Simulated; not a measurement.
**SnGe3 under changes of volume**

One of the cells (21.185 Å³/atom); the others are scaled copies at fixed shape and fractional positions:

```
CELL_PARAMETERS angstrom
-2.18200 2.18200 4.44966
2.18200 -2.18200 4.44966
2.18200 2.18200 -4.44966
ATOMIC_POSITIONS crystal
Sn 0.00000 0.00000 0.00000
Ge 0.50000 0.50000 0.00000
Ge 0.25000 0.75000 0.50000
Ge 0.75000 0.25000 0.50000
```

The cell comes from a database or a generator and needn't be the stable form of this composition.

* Program: an electronic-structure code
* Functional: PBE
* Potentials or basis: built-in PAW
* Cutoff: 420 eV (not typed: the program's choice for these potentials)
* k mesh: 9 × 9 × 9
* Occupations: fermi-dirac, width 0.05 eV
* Spin: no spin polarisation

| volume (Å³/atom) | energy over the lowest point (meV/atom) | pressure (GPa) |
| --- | --- | --- |
| 19.914 | 28.60 | 5.8 |
| 20.338 | 15.56 | 4.1 |
| 20.762 | 6.76 | 2.6 |
| 21.185 | 1.73 | 1.3 |
| 21.609 | 0.00 | 0.1 |
| 22.033 | 1.19 | -1.0 |
| 22.457 | ? | ? |

**Question.** What does the run at 22.457 Å³/atom give?

**Answer.** Energy over the lowest point 4.99 meV/atom; pressure -1.9 GPa.

Worked out: A Birch-Murnaghan fit of order 3 (a polynomial in V^(-2/3)) to the other rows has its minimum at 21.64 Å³/atom with B0 = V·E''(V) = 56 GPa and B' = 5.4 at fixed shape and positions, which overstates the stiffness. It gives 4.97 meV/atom at 22.457 Å³/atom, against the run's 4.99, and -dE/dV = -1.9 GPa, against -1.9.

Energies are extrapolated to zero smearing.

Time and hardware: 7 timed runs behind this (PBE single point; inputs of 4 atoms) took 9.4 to 15 s of wall time each (median 11 s), on 2 threads of Intel Xeon at 2.5 GHz (Skylake/Cascade Lake). Launch command: `dft run input.yaml --threads 2 --pin off --max-ram 5120MiB --backend cpu --events-out ev --progress --plain --runs-dir out`. The hosts were shared, so the times are rough. The program was a development build.
